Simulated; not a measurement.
# Ti2Sn (P6_3/mmc): reference runs

How does Ti2Sn come out in PBEsol? The cell is run as given and disturbed.

Everything below comes from runs of the program. Logs are shortened: lines on timing, memory, paths and dates and some standing lists are left out, and cuts for length are marked.

### 1 The structure

It takes space group P6_3/mmc (No. 194, hexagonal). Conventional cell: a = 4.653 Å, b = 4.653 Å, c = 5.700 Å, α = 90.00°, β = 90.00°, γ = 120.00°. Sn (site symmetry -6m2) has 11 Ti at 2.69 to 3.04 Å as nearest neighbours. Ti (site symmetry -3m) is surrounded by 8 Ti at 2.85 to 3.04 Å and 6 Sn at 3.04 Å. Ti (site symmetry -6m2) is surrounded by 5 Sn at 2.69 to 2.85 Å and 6 Ti at 3.04 Å.

### 2 Single point, PBEsol

File input.yaml:

```yaml
crystal:
  lattice:
    - [4.653, 0.0, 0.0]
    - [-2.3265, 4.0296162038, 0.0]
    - [0.0, 0.0, 5.7]
  atoms:
    - { symbol: Sn, position: [0.6666666667, 0.3333333333, 0.75] }
    - { symbol: Sn, position: [0.3333333333, 0.6666666667, 0.25] }
    - { symbol: Ti, position: [0.0, 0.0, 0.5] }
    - { symbol: Ti, position: [0.0, 0.0, 0.0] }
    - { symbol: Ti, position: [0.6666666667, 0.3333333333, 0.25] }
    - { symbol: Ti, position: [0.3333333333, 0.6666666667, 0.75] }
kpoints:
  mp_grid: { grid: [7, 7, 5] }
scf:
  occupations: { method: fermi_dirac, width: 0.05 }
hamiltonian:
  xc: pbesol
  pseudopotentials: { kind: all_electron, lapw: { basis_error: 0.001 } }
output:
  forces: true
  stress: true
  eigenvalues: true
  populations: true
```

Potentials or basis: all-electron LAPW, scalar-relativistic.

Started as:

```bash
dft run input.yaml --threads 4 --pin off --max-ram 12288MiB --backend cpu --events-out ev --progress --plain --runs-dir out
```

Standard output:

```text
Warning: RAYON_NUM_THREADS=4 ignored (pool sized by the plan → 4); use --threads N
Sn: projections on atomic orbitals take those of the free atom 1s2 2s2 2p6 3s2 3p6 3d10 4s2 4p6 4d10 5s2 5p2, of charge +0.00 (hamiltonian.pseudopotentials.projection_atoms)
Ti: projections on atomic orbitals take those of the free atom 1s2 2s2 2p6 3s2 3p6 3d2 4s2, of charge +0.00 (hamiltonian.pseudopotentials.projection_atoms)
LAPW: plane waves up to 8.345 Å⁻¹, error target 1.0e-3 eV per atom; small_component_spin mean_spin; Ti in spheres of 1.305 Å, 12 of its electrons in bands, Dirac shells []; Sn in spheres of 1.382 Å, 22 of its electrons in bands, Dirac shells [] (how accurate: hamiltonian.pseudopotentials.lapw.basis_error, Limitations)
Engine: dft, aarch64-unknown-linux-gnu
Pseudopotentials: kind: all_electron
Pseudopotential: Sn, LAPW, valence charge 22, lapw/all_electron/scalar/gaussian/Sn, Koelling and Harmon's equation, gaussian nucleus
Pseudopotential: Ti, LAPW, valence charge 12, lapw/all_electron/scalar/gaussian/Ti, Koelling and Harmon's equation, gaussian nucleus
Functional definition: PBEsol
  exchange = pbesol_x
  correlation = pbesol_c
Crystal: 6 atoms, lattice volume = 106.874 Å³
Basis set: ecut = 265.30528043006416 eV, 1059 PW (Γ), exchange–correlation at level 2
Bands: 56, of which v1, the nominal top of the filled ones, is band 46 counted from 1 (45 counted from 0)
Symmetry: 24 space group operations
Space group: P63/mmc (ITA 194), of the structure as read, at distance tolerance 4.7e-5 Å
k-points: 24 of 245
Non-local potential: Sn, projectors of the file, none
Non-local potential: Ti, projectors of the file, none
Initial density: superposition of atomic densities (chi_scale 0.1, normalization cell, long waves kept (reshape's long-wave potential 0.00 eV rms))
Initial wavefunctions: plane waves of lowest kinetic energy (no species holds an atomic orbital)
Functional: x = pbesol(κ = 0.804, μ = 0.12345679012345678), c = pbesol(β = 0.046)
iter 1 solved again at ethr=9.35e-4 eV; its pass at ethr=1.00e-1 eV (dr2=8.61e-1 eV) is discarded
SCF iter   1: F=—  HF=-428863.490452 eV  |F-HF|=—  |Δ(HF+E_count)|=         —  Δρ=2.48e-2  dr2=8.62e-1  ethr=9.35e-4  ⟨swp⟩=2.0  Hψ=8892  notcnv=0
preconditioner: auto → Kerker (q_TF=auto, 2.661 Å⁻¹)  [metal: Δε(μ)=0.117 eV  Ē_g=12.163 eV  σ=0.050 eV  W_gap=0.49  n_scr=22 (ndim 8)  ℏωp=23.8 eV  f_vac=0.000  D(μ)=1.67/eV (n_scr^D=8)]
SCF iter   2: F=—  HF=-428862.832844 eV  |F-HF|=—  |Δ(HF+E_count)|=   6.58e-1  Δρ=1.40e-2  dr2=3.36e-1  ethr=9.35e-4  ⟨swp⟩=2.9  Hψ=4371  notcnv=0
preconditioner: auto → Resta (q_TF=auto, 2.661 Å⁻¹)  ε∞=4.8  [insulator: Δε(μ)=0.123 eV  Ē_g=12.299 eV  σ=0.050 eV  W_gap=0.53  n_scr=22 (ndim 8)  ℏωp=23.8 eV  f_vac=0.000  D(μ)=2.19/eV (n_scr^D=20)  ε∞_Penn≈4.8]
SCF iter   3: F=—  HF=-428862.858113 eV  |F-HF|=—  |Δ(HF+E_count)|=   2.53e-2  Δρ=1.81e-2  dr2=9.95e-1  ethr=3.65e-4  ⟨swp⟩=2.8  Hψ=4347  notcnv=0  recentre
SCF iter   4: F=—  HF=-428862.742825 eV  |F-HF|=—  |Δ(HF+E_count)|=   1.15e-1  Δρ=1.11e-2  dr2=2.56e-1  ethr=3.65e-4  ⟨swp⟩=2.3  Hψ=4328  notcnv=0
iter 5 solved again at ethr=1.49e-5 eV; its pass at ethr=2.78e-4 eV (dr2=1.37e-2 eV) is discarded
SCF iter   5: F=—  HF=-428862.695202 eV  |F-HF|=—  |Δ(HF+E_count)|=   4.76e-2  Δρ=3.15e-3  dr2=1.37e-2  ethr=1.49e-5  ⟨swp⟩=2.0  Hψ=7035  notcnv=0
SCF iter   6: F=—  HF=-428862.693679 eV  |F-HF|=—  |Δ(HF+E_count)|=         —  Δρ=1.28e-3  dr2=3.41e-3  ethr=1.49e-5  ⟨swp⟩=2.1  Hψ=4112  notcnv=0
the basis was enlarged: its passes take 675.4 KiB over the memory plan, 4 of 4 planned eigensolver slots
SCF iter   7: F=—  HF=-428862.693419 eV  |F-HF|=—  |Δ(HF+E_count)|=   2.60e-4  Δρ=2.32e-4  dr2=6.41e-5  ethr=3.70e-6  ⟨swp⟩=2.0  Hψ=4111  notcnv=0
SCF iter   8: F=—  HF=-428862.693426 eV  |F-HF|=—  |Δ(HF+E_count)|=   6.93e-6  Δρ=6.63e-5  dr2=7.29e-6  ethr=6.97e-8  ⟨swp⟩=2.0  Hψ=4109  notcnv=0
SCF iter   9: F=—  HF=-428862.693423 eV  |F-HF|=—  |Δ(HF+E_count)|=   3.51e-6  Δρ=1.63e-5  dr2=3.58e-7  ethr=7.92e-9  ⟨swp⟩=2.8  Hψ=4141  notcnv=0
SCF iter  10: F=-428862.693422 eV  HF=-428862.693422 eV  |F-HF|=7.59e-8  |Δ(HF+E_count)|=   1.46e-7  Δρ=6.55e-6  dr2=6.74e-8  ethr=3.89e-10  ⟨swp⟩=2.0  Hψ=4109  notcnv=0
SCF 1 converged in 10 iterations: F = -428862.693422 eV  dr2 = 6.74e-8
SCF converged after 10 iterations
Free energy (F): -428862.693422 eV
Harris-Foulkes:  -428862.693422 eV  (|F-HF|=7.59e-8)
Internal energy: -428862.670647 eV  (E = F + TS)
E sigma→0 (E₀):  -428862.682034 eV
Entropy (-TS):   -0.022776 eV (-3.796 meV/atom)
Fermi energy:    16.311450 eV
--- Per-component energies (eV) ---
  E_band       = -1767.899288
  E_kinetic    = 447096.520605
  E_xc         = -13338.280370
  E_electrostatic = -862620.910881  (all electrons and nuclei)
  E_smearing   = -0.022776  (= −TS)
  E_closure    = 0.000000  (closes the sum)
  E_atoms      = -428823.015631  (free atoms, spherical and without spin; not in F)
  Σ components = -428862.693422   (vs F -428862.693422, Δ=0.00e0)
  Basis errors (estimates in eV, not in F): energy 2.6e-4 per atom: plane waves 2.2e-4 (1.2e-4 summed), levels above the bands 2.9e-20, relativity 1.6e-8, radial functions 3.7e-5, core shells 5.1e-7; eigenvalues (radial functions only) 7.5e-7; not estimated: angular momenta, meshes, grids; target (lapw.basis_error) 1.0e-3; muffin-tin radii Ti 1.305 Å, Sn 1.382 Å
--- Forces (eV/Å), atoms counted from 1 ---
  atom   1  Sn     0.00000000     0.00000000     0.00000000
  atom   2  Sn     0.00000000    -0.00000000     0.00000000
  atom   3  Ti     0.00000000     0.00000000     0.00000000
  atom   4  Ti     0.00000000     0.00000000     0.00000000
  atom   5  Ti     0.00000000     0.00000000     0.00000000
  atom   6  Ti     0.00000000    -0.00000000     0.00000000
  max |Σ_I F_I| component: 2.78e-17 eV/Å
--- Stress (GPa, compression-positive) ---
        1.828463       0.000000       0.000000
       -0.000000       1.828463       0.000000
        0.000000       0.000000      -5.202889
  P = ⅓ Tr σ = -0.5153 GPa (-5.153 kbar)
--- Band table (eV; the first three rows and the last of 24) ---
  k-point 0: bands = ["-112.5005", "-112.5005", "-68.3566", "-68.3564", "-68.3290", "-68.3290", "-68.3290", "-68.3290", "-40.3268", "-40.3137", "-40.1821", "-40.1404", "-16.8654", "-16.8405", "-16.7568", "-16.7568", "-16.7160", "-16.6772", "-16.6772", "-16.5524", "-16.5524", "-16.5116", "-16.5116", "-16.2806", "-4.7705", "-4.7705", "-4.7275", "-4.7275", "-4.7048", "-4.7048", "-4.6996", "-4.6996", "-4.6790", "-4.6790", "6.2322", "9.0978", "11.9673", "13.0468", "13.0468", "14.4207", "14.4207", "14.9162", "15.0922", "15.0922", "15.4526", "15.4526", "17.2096", "17.2096", "17.5954", "17.7661", "18.3507", "18.3507", "18.3720", "18.3720", "18.7309", "19.2498"]
  k-point 1: bands = ["-112.5005", "-112.5005", "-68.3566", "-68.3564", "-68.3290", "-68.3290", "-68.3290", "-68.3290", "-40.3253", "-40.3148", "-40.1784", "-40.1447", "-16.8648", "-16.8443", "-16.7502", "-16.7502", "-16.6865", "-16.6865", "-16.6747", "-16.5468", "-16.5468", "-16.5146", "-16.5146", "-16.3230", "-4.7657", "-4.7656", "-4.7243", "-4.7243", "-4.7061", "-4.7061", "-4.6984", "-4.6984", "-4.6814", "-4.6814", "6.4266", "8.6691", "12.3379", "13.1043", "13.1043", "14.0817", "14.0817", "14.9370", "15.3661", "15.3661", "15.4956", "15.4956", "16.8365", "17.3646", "17.3646", "17.8523", "18.3256", "18.3256", "18.3529", "18.3529", "18.8835", "18.9750"]
  k-point 2: bands = ["-112.5005", "-112.5005", "-68.3566", "-68.3565", "-68.3290", "-68.3290", "-68.3290", "-68.3290", "-40.3216", "-40.3176", "-40.1684", "-40.1555", "-16.8609", "-16.8528", "-16.7323", "-16.7323", "-16.7084", "-16.7084", "-16.5670", "-16.5347", "-16.5347", "-16.5228", "-16.5228", "-16.4329", "-4.7579", "-4.7578", "-4.7169", "-4.7169", "-4.7101", "-4.7101", "-4.6943", "-4.6943", "-4.6877", "-4.6877", "6.9827", "7.8048", "13.2056", "13.2898", "13.2898", "13.6233", "13.6233", "14.3036", "15.5890", "15.5890", "15.5974", "15.5974", "16.6703", "17.4096", "17.7671", "17.7671", "18.1923", "18.1923", "18.3629", "18.3629", "18.5010", "18.5010"]
  k-point 23: bands = ["-112.5005", "-112.5005", "-68.3565", "-68.3565", "-68.3290", "-68.3290", "-68.3290", "-68.3290", "-40.3151", "-40.3148", "-40.1744", "-40.1584", "-16.8871", "-16.8822", "-16.7407", "-16.7269", "-16.7233", "-16.6946", "-16.5769", "-16.5710", "-16.5102", "-16.4967", "-16.4920", "-16.4171", "-4.7513", "-4.7507", "-4.7214", "-4.7180", "-4.7170", "-4.7157", "-4.7097", "-4.6993", "-4.6968", "-4.6939", "8.3687", "8.5552", "11.7213", "11.8106", "12.6069", "13.2509", "14.3219", "14.3714", "15.7856", "15.9217", "16.0209", "16.0415", "16.4586", "16.5061", "16.9986", "17.0531", "17.5649", "17.8272", "17.9477", "17.9616", "18.1332", "18.2660"]
--- Löwdin populations: 6 sites ---
  site symbol       q [e]
     0     Sn     50.6220
     1     Sn     50.6220
     2     Ti     21.6051
     3     Ti     21.6051
     4     Ti     21.5712
     5     Ti     21.5712
  spilling = 0.002146 (of n_electrons = 188.000000)
```

It took 11 s on 4 threads of Arm Neoverse V2, shared host; peak memory 0.63 GiB.

What came out:

| Property | Result |
| --- | --- |
| Free energy | -428862.6934 eV |
| Pressure | -0.5 GPa |
| Loewdin charges | Sn -0.62; Ti +0.39, +0.43 e |

Caveat: the atomic charges don't sum to the cell's charge.

### 3 Single point, PBEsol (atoms moved at random, drawn with an rms of 0.05 Å)

File input.yaml:

```yaml
crystal:
  lattice:
    - [4.653, 0.0, 0.0]
    - [-2.3265, 4.0296162038, 0.0]
    - [0.0, 0.0, 5.7]
  atoms:
    - { symbol: Sn, position: [0.680363, 0.341509, 0.746168] }
    - { symbol: Sn, position: [0.324584, 0.654531, 0.248521] }
    - { symbol: Ti, position: [-0.001472, -0.006498, 0.500565] }
    - { symbol: Ti, position: [-0.001494, -0.010636, 0.000244] }
    - { symbol: Ti, position: [0.666834, 0.328695, 0.254235] }
    - { symbol: Ti, position: [0.338378, 0.670781, 0.751605] }
kpoints:
  mp_grid: { grid: [7, 7, 5] }
scf:
  occupations: { method: fermi_dirac, width: 0.05 }
hamiltonian:
  xc: pbesol
  pseudopotentials: { kind: all_electron, lapw: { basis_error: 0.001 } }
output:
  forces: true
  stress: true
  eigenvalues: true
  populations: true
```

Potentials or basis: all-electron LAPW, scalar-relativistic.

Started as:

```bash
dft run input.yaml --threads 4 --pin off --max-ram 12288MiB --backend cpu --events-out ev --progress --plain --runs-dir out
```

Standard output:

```text
Warning: RAYON_NUM_THREADS=4 ignored (pool sized by the plan → 4); use --threads N
Sn: projections on atomic orbitals take those of the free atom 1s2 2s2 2p6 3s2 3p6 3d10 4s2 4p6 4d10 5s2 5p2, of charge +0.00 (hamiltonian.pseudopotentials.projection_atoms)
Ti: projections on atomic orbitals take those of the free atom 1s2 2s2 2p6 3s2 3p6 3d2 4s2, of charge +0.00 (hamiltonian.pseudopotentials.projection_atoms)
LAPW: plane waves up to 8.463 Å⁻¹, error target 1.0e-3 eV per atom; small_component_spin mean_spin; Ti in spheres of 1.285 Å, 12 of its electrons in bands, Dirac shells []; Sn in spheres of 1.366 Å, 22 of its electrons in bands, Dirac shells [] (how accurate: hamiltonian.pseudopotentials.lapw.basis_error, Limitations)
Engine: dft, aarch64-unknown-linux-gnu
Pseudopotentials: kind: all_electron
Pseudopotential: Sn, LAPW, valence charge 22, lapw/all_electron/scalar/gaussian/Sn, Koelling and Harmon's equation, gaussian nucleus
Pseudopotential: Ti, LAPW, valence charge 12, lapw/all_electron/scalar/gaussian/Ti, Koelling and Harmon's equation, gaussian nucleus
Functional definition: PBEsol
  exchange = pbesol_x
  correlation = pbesol_c
Crystal: 6 atoms, lattice volume = 106.874 Å³
Basis set: ecut = 272.90152003440096 eV, 1095 PW (Γ), exchange–correlation at level 2
Bands: 56, of which v1, the nominal top of the filled ones, is band 46 counted from 1 (45 counted from 0)
Symmetry: 1 space group operations
Space group: P1 (ITA 1), of the structure as read, at distance tolerance 4.7e-5 Å
k-points: 123 of 245 (time reversal used)
[... 42 lines left out ...]
  Σ components = -428862.659151   (vs F -428862.659151, Δ=0.00e0)
  Basis errors (estimates in eV, not in F): energy 2.7e-4 per atom: plane waves 2.3e-4 (1.3e-4 summed), levels above the bands 2.7e-20, relativity 1.0e-8, radial functions 3.3e-5, core shells 7.8e-7; eigenvalues (radial functions only) 7.2e-7; not estimated: angular momenta, meshes, grids; target (lapw.basis_error) 1.0e-3; muffin-tin radii Ti 1.285 Å, Sn 1.366 Å
--- Forces (eV/Å), atoms counted from 1 ---
  atom   1  Sn    -0.37331636    -0.41515017     0.32169054
  atom   2  Sn     0.31812208     0.32394388     0.08745087
  atom   3  Ti     0.03817669     0.05866655     0.00547672
  atom   4  Ti    -0.03029418     0.16227583     0.04157895
  atom   5  Ti    -0.20532982    -0.21218626    -0.30050373
  atom   6  Ti     0.25264137     0.08245329    -0.15569351
  max |Σ_I F_I| component: 3.12e-6 eV/Å
--- Stress (GPa, compression-positive) ---
        2.385624       0.697549       0.006174
        0.697549       1.538496       0.003461
        0.006174       0.003461      -5.031497
  P = ⅓ Tr σ = -0.3691 GPa (-3.691 kbar)
--- Band table (eV; the first three rows and the last of 123) ---
  k-point 0: bands = ["-112.5028", "-112.5024", "-68.3587", "-68.3581", "-68.3357", "-68.3331", "-68.3291", "-68.3273", "-40.3261", "-40.3129", "-40.1840", "-40.1380", "-16.8646", "-16.8395", "-16.7657", "-16.7492", "-16.7172", "-16.6857", "-16.6680", "-16.5563", "-16.5514", "-16.5125", "-16.5053", "-16.2808", "-4.7738", "-4.7723", "-4.7351", "-4.7251", "-4.7082", "-4.7068", "-4.7022", "-4.7014", "-4.6833", "-4.6793", "6.2299", "9.0975", "11.9646", "13.0424", "13.0500", "14.3462", "14.4882", "14.9159", "15.0843", "15.1045", "15.4373", "15.4704", "17.1681", "17.2419", "17.5897", "17.7582", "18.3362", "18.3428", "18.3698", "18.3816", "18.7571", "19.2428"]
  k-point 1: bands = ["-112.5028", "-112.5024", "-68.3587", "-68.3581", "-68.3357", "-68.3331", "-68.3291", "-68.3273", "-40.3246", "-40.3139", "-40.1808", "-40.1418", "-16.8641", "-16.8433", "-16.7591", "-16.7426", "-16.6953", "-16.6832", "-16.6700", "-16.5515", "-16.5464", "-16.5146", "-16.5077", "-16.3231", "-4.7690", "-4.7676", "-4.7310", "-4.7228", "-4.7094", "-4.7081", "-4.7007", "-4.7004", "-4.6852", "-4.6824", "6.4242", "8.6680", "12.3363", "13.1003", "13.1078", "14.0367", "14.1239", "14.9356", "15.3524", "15.3783", "15.4866", "15.5093", "16.8329", "17.3245", "17.4005", "17.8441", "18.3125", "18.3250", "18.3482", "18.3654", "18.8858", "18.9569"]
  k-point 2: bands = ["-112.5028", "-112.5024", "-68.3587", "-68.3581", "-68.3357", "-68.3331", "-68.3291", "-68.3273", "-40.3210", "-40.3168", "-40.1735", "-40.1499", "-16.8602", "-16.8517", "-16.7413", "-16.7253", "-16.7161", "-16.7003", "-16.5677", "-16.5432", "-16.5371", "-16.5192", "-16.5132", "-16.4326", "-4.7613", "-4.7599", "-4.7215", "-4.7176", "-4.7130", "-4.7124", "-4.6968", "-4.6963", "-4.6904", "-4.6896", "6.9801", "7.8031", "13.2009", "13.2826", "13.3013", "13.6001", "13.6472", "14.3046", "15.5691", "15.5844", "15.6010", "15.6173", "16.6687", "17.4042", "17.7316", "17.7920", "18.1872", "18.1946", "18.3376", "18.3717", "18.4745", "18.5463"]
  k-point 122: bands = ["-112.5028", "-112.5024", "-68.3587", "-68.3581", "-68.3357", "-68.3331", "-68.3291", "-68.3273", "-40.3167", "-40.3135", "-40.1878", "-40.1427", "-16.8859", "-16.8559", "-16.7956", "-16.7532", "-16.7135", "-16.6860", "-16.5909", "-16.5559", "-16.5346", "-16.5179", "-16.4955", "-16.3231", "-4.7641", "-4.7610", "-4.7291", "-4.7263", "-4.7179", "-4.7164", "-4.7117", "-4.7073", "-4.6931", "-4.6834", "7.5619", "8.6558", "11.8700", "12.3785", "13.3146", "13.7848", "14.1893", "14.4716", "15.3536", "15.5832", "15.7727", "16.2339", "16.4646", "16.5664", "16.9962", "17.2793", "17.3365", "17.9065", "18.0284", "18.1120", "18.2888", "18.3204"]
--- Löwdin populations: 6 sites ---
  site symbol       q [e]
     0     Sn     50.6203
     1     Sn     50.6214
     2     Ti     21.6075
     3     Ti     21.6037
     4     Ti     21.5718
     5     Ti     21.5720
  spilling = 0.002146 (of n_electrons = 188.000000)
```

Run time: 2.5 min. Hardware: 4 threads of Arm Neoverse V2, shared host; peak memory 1.5 GiB.

Results:

- Free energy: -428862.6592 eV
- Pressure: -0.4 GPa
- Largest force: 0.644 eV/Å
- Loewdin charges: Sn -0.62; Ti +0.39, +0.40, +0.43 e

Forces on the atoms (eV/Å):
```
Sn  -0.373 -0.415  0.322
Sn   0.318  0.324  0.087
Ti   0.038  0.059  0.005
Ti  -0.030  0.162  0.042
Ti  -0.205 -0.212 -0.301
Ti   0.253  0.082 -0.156
```

Stress tensor (GPa, compression positive):
```
 2.39  0.70  0.01
 0.70  1.54  0.00
 0.01  0.00 -5.03
```

Levels at points of the mesh, in eV from the Fermi level:
```tsv
k point	band 43	band 44	band 45	band 46	band 47	band 48	band 49	band 50
(0.00, 0.00, 0.00)	-1.22	-1.20	-0.87	-0.84	0.86	0.93	1.28	1.45
```

Caveat: the atomic charges don't sum to the cell's charge.
